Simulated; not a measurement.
# BaSn: all-electron results

```xyz
4
Lattice="2.6550 -6.2425 0.0000 2.6550 6.2425 0.0000 0.0000 0.0000 4.6500" Properties=species:S:1:pos:R:3 pbc="T T T"
Ba    2.6550   -4.5945    3.4875
Ba    2.6550    4.5945    1.1625
Sn    2.6550   -0.9364    3.4875
Sn    2.6550    0.9364    1.1625
```

Atoms are numbered in the order listed.

The conventional cell has a = 5.310 Å, b = 12.485 Å, c = 4.650 Å, α = 90.00°, β = 90.00°, γ = 90.00°. Ba (atom 1) has 7 Sn at 3.60 to 3.71 Å and 2 Ba at 4.03 Å as nearest neighbours. Sn (atom 3) is surrounded by 2 Sn at 2.99 Å.

The cell is COD entry 2311052, as deposited and not checked against the literature; nothing was relaxed.

Spin–orbit coupling is left out, though it moves levels of the heavy atoms by tenths of an eV or more.

All numbers are computed: DFT, PBE, all-electron LAPW, scalar-relativistic; DFT, PBE, PAW with the program's default frozen-core files, scalar-relativistic.

For LAPW: a Γ-centred 8×8×8 k mesh, Fermi–Dirac smearing of 0.08 eV, basis error target 0.5 meV/atom, no spin polarisation. PAW takes a cutoff of 420 eV at this cell. The runs share mesh, smearing and spin set-up. Values come from LAPW unless marked.

| Quantity | Value |
| --- | --- |
| Pressure at this cell | 1.44 GPa |
| Volume per atom | 38.53 Å³ |

Predict this quantity. Bader charges (from the PAW run).

Ba1 +1.08, Sn3 -1.08 e.

Predict this quantity. Stress xx, yy, zz (compression positive).

1.43, 1.35, 1.54 GPa.

Löwdin charges (with 0.78 e of the cell spilling out of the atomic basis, so their sizes and signs hang on that basis): what does the calculation give?

Ba1 1.58, Sn3 -1.19 e.

Give the computed value. Band gap.

none: bands cross the Fermi level, a metal.

Predict this quantity. Density of states at the Fermi level (0.2 eV bin).

0.77 states/eV per cell.

Predict this quantity. Largest force.

0.00318 Ha/bohr on Ba1.

Run times: of two timed runs behind this (inputs of 4 atoms), the shorter needed 57 s of wall time and the longer 3.4 min, on one thread (processor not recorded). The program was a development build.
